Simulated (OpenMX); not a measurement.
# ScB2 (P6/mmm) in OpenMX: reference runs, part 2 of 2

OpenMX 3.8.5. Earlier steps stand in the parts before.

## (3) Single point, PBE (atoms moved at random, drawn with an rms of 0.05 Å)

Contents of ScB2.dat:

```
System.CurrrentDirectory             ./
System.Name                          ScB2
DATA.PATH                            ./DFT_DATA13
level.of.stdout                      1
level.of.fileout                     1
Species.Number                       2
<Definition.of.Atomic.Species
  Sc  Sc7.0-s3p2d2           Sc_PBE13
  B   B7.0-s2p2d1            B_PBE13
Definition.of.Atomic.Species>

Atoms.Number                         3
Atoms.SpeciesAndCoordinates.Unit     FRAC
<Atoms.SpeciesAndCoordinates
    1  Sc    0.0075380000   -0.0071900000   -0.0072680000   5.500  5.500
    2  B     0.6478900000    0.3444210000    0.5006310000   1.500  1.500
    3  B     0.3473200000    0.6610940000    0.4873760000   1.500  1.500
Atoms.SpeciesAndCoordinates>

Atoms.UnitVectors.Unit               Ang
<Atoms.UnitVectors
     3.1500000000    0.0000000000    0.0000000000
    -1.5750000000    2.7279800219    0.0000000000
     0.0000000000    0.0000000000    3.5200000000
Atoms.UnitVectors>

scf.XcType                           GGA-PBE
scf.SpinPolarization                 off
scf.ElectronicTemperature            580.226
scf.energycutoff                     400.0
scf.maxIter                          100
scf.EigenvalueSolver                 band
scf.Kgrid                            11 11 9
scf.Mixing.Type                      rmm-diisk
scf.Init.Mixing.Weight               0.05
scf.Min.Mixing.Weight                0.001
scf.Max.Mixing.Weight                0.3
scf.Mixing.History                   25
scf.Mixing.StartPulay                8
scf.criterion                        1.0e-8
scf.stress.tensor                    on
MD.Type                              nomd
```

Potentials or basis: OpenMX 2013 PBE set, Sc7.0-s3p2d2, B7.0-s2p2d1, grid cutoff 400 Ry.

Run with:

```console
$ openmx ScB2.dat -nt 1 > ScB2.std
```

ScB2.out:

```text
Required cutoff energy (Ryd) for 3D-grids = 400.0000
      Used cutoff energy (Ryd) for 3D-grids = 380.2942, 380.2942, 393.4734
  Num. of grids of a-, b-, and c-axes = 32, 32, 42

  Num.Grid1.    32
  Num.Grid2.    32
  Num.Grid3.    42

  Cell_Volume =    204.122514727985 (Bohr^3)
  GridVol     =      0.004746152221 (Bohr^3)
  Cell vectors (bohr) of the grid cell (gtv)
    gtv_a =  0.186019902001,  0.000000000000,  0.000000000000
    gtv_b = -0.093009951000,  0.161097960741,  0.000000000000
    gtv_c =  0.000000000000,  0.000000000000,  0.158377035233
    |gtv_a| =  0.186019902001
    |gtv_b| =  0.186019902000
    |gtv_c| =  0.158377035233

***********************************************************

***********************************************************
                  SCF history at MD= 1
***********************************************************

   SCF=   1  NormRD=  1.000000000000  Uele= -15.632531808857
   SCF=   2  NormRD=  1.287903859675  Uele= -15.680235508136
   SCF=   3  NormRD=  1.237261052775  Uele= -15.693209275295
   SCF=   4  NormRD=  0.610470853733  Uele= -15.858911741494
   SCF=   5  NormRD=  0.296995821621  Uele= -15.924355173497
   SCF=   6  NormRD=  0.191719277774  Uele= -15.913106256818
   SCF=   7  NormRD=  0.128161881883  Uele= -15.895145652687
   SCF=   8  NormRD=  0.086502444055  Uele= -15.882574818314
   SCF=   9  NormRD=  0.006305836008  Uele= -15.860188464087
   SCF=  10  NormRD=  0.006102133392  Uele= -15.863347332010
   SCF=  11  NormRD=  0.000275750288  Uele= -15.861425339411
   SCF=  12  NormRD=  0.000036976385  Uele= -15.861496462465
   SCF=  13  NormRD=  0.000024149339  Uele= -15.861495711554
   SCF=  14  NormRD=  0.000004391385  Uele= -15.861495922325
   SCF=  15  NormRD=  0.000000739457  Uele= -15.861495776157
   SCF=  16  NormRD=  0.000000206639  Uele= -15.861495775793

***********************************************************
        Total energy (Hartree) at MD = 1
***********************************************************

  Uele.        -15.861495775793

  Ukin.         21.986638005344
  UH0.        -899.532984120234
  UH1.           0.024642004603
  Una.         -30.336558262196
[... 91 lines left out ...]

    1   -2.06444736483049  -2.06444736483049
    2   -1.28388737031399  -1.28388737031399
    3   -1.27179764140183  -1.27179764140183
    4   -1.27137237218077  -1.27137237218077
    5   -0.71793247728803  -0.71793247728803
    6   -0.34946778136731  -0.34946778136731
[... 8 lines left out ...]
   15   -0.01716070927809  -0.01716070927809
   16    0.02070433020289   0.02070433020289
   [... 29 higher levels ...]

***********************************************************
                   Mulliken populations
***********************************************************

  Total spin moment (muB)   0.000000000

                    Up spin      Down spin     Sum           Diff
      1   Sc      5.572205451  5.572205451  11.144410901   0.000000000
      2    B      1.464779714  1.464779714   2.929559429   0.000000000
      3    B      1.463014835  1.463014835   2.926029670   0.000000000

 Sum of MulP: up   =     8.50000 down          =     8.50000
              total=    17.00000 ideal(neutral)=    17.00000

  Decomposed Mulliken populations

    1   Sc          Up spin      Down spin     Sum           Diff
            multiple
  s           0    1.003915840  1.003915840   2.007831681   0.000000000
   sum over m      1.003915840  1.003915840   2.007831681   0.000000000
  s           1    0.241303489  0.241303489   0.482606978   0.000000000
   sum over m      0.241303489  0.241303489   0.482606978   0.000000000
  s           2    0.010759623  0.010759623   0.021519247   0.000000000
   sum over m      0.010759623  0.010759623   0.021519247   0.000000000
   sum over m+mul  1.255978952  1.255978952   2.511957905   0.000000000
  px          0    1.002089666  1.002089666   2.004179333   0.000000000
  py          0    1.002066947  1.002066947   2.004133894   0.000000000
  pz          0    1.003425903  1.003425903   2.006851806   0.000000000
   sum over m      3.007582516  3.007582516   6.015165033   0.000000000
  px          1    0.111469461  0.111469461   0.222938923   0.000000000
  py          1    0.114992742  0.114992742   0.229985484   0.000000000
  pz          1    0.150616945  0.150616945   0.301233889   0.000000000
[... 50 lines left out ...]
   sum over m      1.024873768  1.024873768   2.049747537   0.000000000
  px          1   -0.008053109 -0.008053109  -0.016106217   0.000000000
  py          1   -0.010248285 -0.010248285  -0.020496569   0.000000000
  pz          1   -0.016787603 -0.016787603  -0.033575205   0.000000000
   sum over m     -0.035088996 -0.035088996  -0.070177992   0.000000000
   sum over m+mul  0.989784772  0.989784772   1.979569545   0.000000000
  d3z^2-r^2   0    0.005903749  0.005903749   0.011807499   0.000000000
  dx^2-y^2    0    0.013431296  0.013431296   0.026862592   0.000000000
  dxy         0    0.012693482  0.012693482   0.025386965   0.000000000
  dxz         0    0.008969721  0.008969721   0.017939443   0.000000000
  dyz         0    0.008309625  0.008309625   0.016619250   0.000000000
   sum over m      0.049307874  0.049307874   0.098615747   0.000000000
   sum over m+mul  0.049307874  0.049307874   0.098615747   0.000000000

***********************************************************
       xyz-coordinates (Ang) and forces (Hartree/Bohr)
***********************************************************

<coordinates.forces
  3
    1    Sc    -1.53993   2.70837   3.49442  -0.008176624346  0.004446871755  0.000931864309
    2     B     1.49839   0.93957   1.76222   0.038357771160 -0.017628223832 -0.006820175931
    3     B     0.05283   1.80345   1.71556  -0.030183100145  0.013174978863  0.005818406914
coordinates.forces>

***********************************************************
       Fractional coordinates of the final structure
***********************************************************

     1     Sc     0.00753800000000   0.99281000000000   0.99273200000000
     2      B     0.64789000000000   0.34442100000000   0.50063100000000
     3      B     0.34732000000000   0.66109400000000   0.48737600000000
```

Run time: 3.4 min. Hardware: 1 thread of Arm Neoverse V1, shared host; peak memory 0.87 GiB.

What came out:

```yaml
Free_energy: -1447.9466 eV
Pressure: 0.9 GPa
Largest_force: 2.199 eV/Å
Band_gap_on_the_k_mesh: none (metal or under the smearing width)
```

Forces on the atoms (eV/Å):
```
Sc  -0.420  0.229  0.048
B    1.972 -0.906 -0.351
B   -1.552  0.677  0.299
```

Caveat: the basis of atomic orbitals isn't converged, which shifts pressures, moduli and gaps.
